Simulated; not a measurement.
Clean, relaxed (100) surface of Rh, space group Fm-3m (No. 225) (top face towards +c; atoms held fixed, by place in the list: 1, 2):

```
CELL_PARAMETERS angstrom
2.67286 0.00000 0.00000
0.00000 2.67286 0.00000
0.00000 0.00000 22.66999
ATOMIC_POSITIONS crystal
Rh 0.50000 0.50000 0.37495
Rh 0.00000 0.00000 0.45832
Rh 0.50000 0.50000 0.54191
Rh 0.00000 0.00000 0.62202
```

Level of theory: DFT PBEsol, scalar-relativistic, plane waves, PAW. Settings: cutoff 420 eV, Γ-centred mesh 11×11×1 on the computed 4-atom cell, Gaussian smearing of 0.10 eV; no spin polarisation. A dipole correction removes the field between periodic images along c.

E_ads counts from the clean slab and the free adsorbate (spin-polarised where it has unpaired electrons); negative means bound. With the adsorbate the cell is lengthened along c to keep the vacuum.

**Question.** N (atom) is put on the top face (one adsorbate per 7.1 Å²) at each of these sites and relaxed. Order them from strongest to weakest binding.
A. hollow (over Rh) at (0.50, 0.50)
B. top (Rh) at (0.00, 0.00)
C. bridge (Rh-Rh) at (0.00, 0.50)

**Answer.** A (-4.84 eV), C (-4.59 eV), B (-3.93 eV).

Each end is the local minimum or symmetric point that its start leads to. The slab is only 5.7 Å thick, so the energies aren't converged with thickness.

For at least one of the starts the bottom face's work function also shifts by over 0.1 eV: the slab is too thin to screen the adsorbate, so the work functions aren't converged with thickness.

Spin polarisation was left out, and a magnetic state may lie lower.

Wall time of the runs, where recorded: PBEsol cell relaxation, 7.1 s on 2 threads; PBEsol single point, 35 s on one thread; PBEsol relaxation (4 runs, 4 to 5 atoms), 80 s to 2.7 min each on one thread. They ran on Intel Xeon Platinum 8375C (Ice Lake) or Intel Xeon at 2.7 GHz (where recorded). The times give a sense of scale, and aren't a controlled comparison. Some hosts were shared, and the program was a development build.
